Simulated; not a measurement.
Runs of the program on W. Symmetry: Im-3m, No. 229, cubic system. Conventional cell: a = 3.165 Å, b = 3.165 Å, c = 3.165 Å, α = 90.00°, β = 90.00°, γ = 90.00°. W (site symmetry m-3m) is surrounded by 8 W at 2.74 Å.

```csv
task,level,cell,pressure (GPa)
band structure,r2SCAN,as given,1.6
band structure,PBE,as given,(a)
single point,PBEsol,strain_xy = 0,-2.9
band structure,LDA,as given,-8.9
band structure,PBEsol,as given,-2.9
```

Alike in all rows: potentials or basis all-electron LAPW, scalar-relativistic; no spin polarisation; k mesh 12 × 12 × 12; cutoff (eV) 286; smearing fermi-dirac 0.05 eV; basis error allowed 0.001 eV/atom.

**Question.** Fill in the values left out.

**Answer.** (a) 5.9.

Timing: 5 timed runs behind this needed 7.8 to 17 s of wall time each (median 15 s), on one thread of AMD EPYC 7R43 (Zen 3) or Intel Xeon Platinum 8488C (Sapphire Rapids). Shared hosts; development build.
